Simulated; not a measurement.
# TiAl2: tests of the settings

An exercise on one series of results from a longer session: the logs are not shown, and one member is left open.

Computed with an electronic-structure code (DFT r2SCAN, scalar-relativistic, plane waves, PAW for the base; runs at other levels say so in their headings and inputs, unless a step's input says otherwise).

1 further run of the same task is left out (set aside as unsound or not needed).

## Starting point

It takes space group Cmmm (No. 65, orthorhombic). The conventional cell has a = 3.959 Å, b = 12.094 Å, c = 4.032 Å, α = 90.00°, β = 90.00°, γ = 90.00°. Around Ti (site symmetry m2m) lie 10 Al at 2.68 to 2.92 Å. Al (site symmetry mmm) is surrounded by 4 Ti at 2.68 Å and 8 Al at 2.83 to 2.93 Å. Al (site symmetry m2m) is surrounded by 6 Al at 2.67 to 2.93 Å and 6 Ti at 2.84 to 2.92 Å. Al (site symmetry mmm) is surrounded by 4 Ti at 2.70 Å and 8 Al at 2.83 to 2.91 Å.

Coordinates:

```cif
data_structure
_symmetry_space_group_name_H-M 'P 1'
_symmetry_Int_Tables_number 1
_cell_length_a 6.3630
_cell_length_b 6.3630
_cell_length_c 4.0315
_cell_angle_alpha 90.000
_cell_angle_beta 90.000
_cell_angle_gamma 143.748
_cell_volume 96.52
loop_
_atom_site_label
_atom_site_type_symbol
_atom_site_fract_x
_atom_site_fract_y
_atom_site_fract_z
_atom_site_occupancy
Ti1 Ti 0.64900 0.35100 0.00000 1
Ti2 Ti 0.35100 0.64900 0.00000 1
Al1 Al 0.00000 0.00000 0.00000 1
Al2 Al 0.82400 0.17600 0.50000 1
Al3 Al 0.17600 0.82400 0.50000 1
Al4 Al 0.50000 0.50000 0.50000 1
```

Source of the structure: the Crystallography Open Database. It is taken as it stands there.

## The base input

input.yaml

```yaml
crystal:
  lattice:
    - [1.97955, -6.0472, 0.0]
    - [1.97955, 6.0472, 0.0]
    - [0.0, 0.0, 4.0315]
  atoms:
    - { symbol: Ti, position: [0.649, 0.351, 0.0] }
    - { symbol: Ti, position: [0.351, 0.649, 0.0] }
    - { symbol: Al, position: [0.0, 0.0, 0.0] }
    - { symbol: Al, position: [0.824, 0.176, 0.5] }
    - { symbol: Al, position: [0.176, 0.824, 0.5] }
    - { symbol: Al, position: [0.5, 0.5, 0.5] }
basis:
  ecutwfc: 500
kpoints:
  mp_grid: { grid: [10, 10, 10] }
hamiltonian:
  xc: r2scan
scf:
  occupations: { method: gaussian, width: 0.1 }
output:
  forces: true
  stress: true
  eigenvalues: true
  populations: true
  write_density: true
  write_potential: true
  elf: true
  volumetric_format: npy
```

It was run beforehand and gave: -1195.5176 eV/atom at zero smearing, pressure -1.82 GPa, largest force 0.968 eV/Å, no gap on the mesh, in 7 SCF cycles and 72 s.

The first run:

input.yaml

```yaml
crystal:
  lattice:
    - [1.97955, -6.0472, 0.0]
    - [1.97955, 6.0472, 0.0]
    - [0.0, 0.0, 4.0315]
  atoms:
    - { symbol: Ti, position: [0.649, 0.351, 0.0] }
    - { symbol: Ti, position: [0.351, 0.649, 0.0] }
    - { symbol: Al, position: [0.0, 0.0, 0.0] }
    - { symbol: Al, position: [0.824, 0.176, 0.5] }
    - { symbol: Al, position: [0.176, 0.824, 0.5] }
    - { symbol: Al, position: [0.5, 0.5, 0.5] }
basis:
  ecutwfc: 420
kpoints:
  mp_grid: { grid: [10, 10, 10] }
hamiltonian:
  xc: lda
scf:
  occupations: { method: gaussian, width: 0.1 }
output:
  forces: true
  stress: true
  eigenvalues: true
```

Run with:

```
dft run input.yaml --threads 1 --pin off --max-ram 2560MiB --backend cpu --events-out ev --progress --plain --runs-dir out
```

Among the steps run: Functional set to LDA; Functional set to PBE; Functional: PBEsol.

One table of the session follows, with a row left open; its other results are not shown here.

It belongs to the step «What the functional changes». 

```
functional  pressure (GPa)  largest force (eV/Å)
    r2SCAN            -1.8                 0.968
       LDA            -5.9                 0.765
       PBE            -0.1                 0.887
    PBEsol               ?                     ?
```

**Question.** Estimate the row for PBEsol.

The run gave: pressure (GPa): -2.8; largest force (eV/Å): 0.859. In the column «pressure (GPa)» it lies between LDA (-5.9) and r2SCAN (-1.8).

To keep in mind: The listed cell is far from this method's equilibrium (-1.8 GPa, forces up to 0.97 eV/Å), so its values are not those of the relaxed crystal.

Wall times with 6 atoms in the input, where recorded: LDA single point, 27 s; PBE single point, 27 s; PBEsol single point, 37 s; r2SCAN single point, 1.7 min. They ran on one thread of AMD EPYC 7R43 (Zen 3) or Arm Neoverse V1. Each time covers all that its run computed. The hosts were shared, and the program was a development build.
